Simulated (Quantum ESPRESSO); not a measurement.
Hf: equation of state with LDA

Hf:

```
Hf
1.0
     3.19670    0.00000    0.00000
    -1.59835    2.76842    0.00000
     0.00000    0.00000    5.05780
Hf
2
Direct
  0.66667 0.33333 0.75000
  0.33333 0.66667 0.25000
```

| Property | Result |
| --- | --- |
| Program | Quantum ESPRESSO 7.5 |
| Task | equation of state |
| Functional | LDA |
| Potentials or basis | GBRV 1.5 LDA |
| Cutoff | 612 eV |
| Density cutoff | 4898 eV |
| k mesh | 10 × 10 × 5 |
| Occupations | fermi-dirac, width 0.05 eV |
| Spin | no spin polarisation |
| Form of the LDA correlation | PZ81 |
| Mixing beta | 0.5 |
| Most SCF iterations | 120 |
| SCF threshold | 4e-10 Ry |

```
Equilibrium volume                        : 20.89 Å³/atom (rough: see the caveat)
Bulk modulus at fixed shape and positions : 121 GPa (rough)
```

Energy against volume, from the lowest point:
```tsv
volume (Å³/atom)	energy (meV/atom)
21.037	0.00
21.485	5.71
21.933	17.83
22.380	35.72
22.828	58.89
23.276	86.87
23.723	119.23
```

All runs of the series together: 85 s on 2 threads of Arm Neoverse V2, on a shared host.

Caveat: the minimum lies near or beyond the end of the volumes run; the cell was scaled at fixed shape and fractional positions, which overstates the stiffness of a crystal with free parameters, most of all of layers and chains. Spin-orbit coupling is left out, which matters for the levels of Hf.
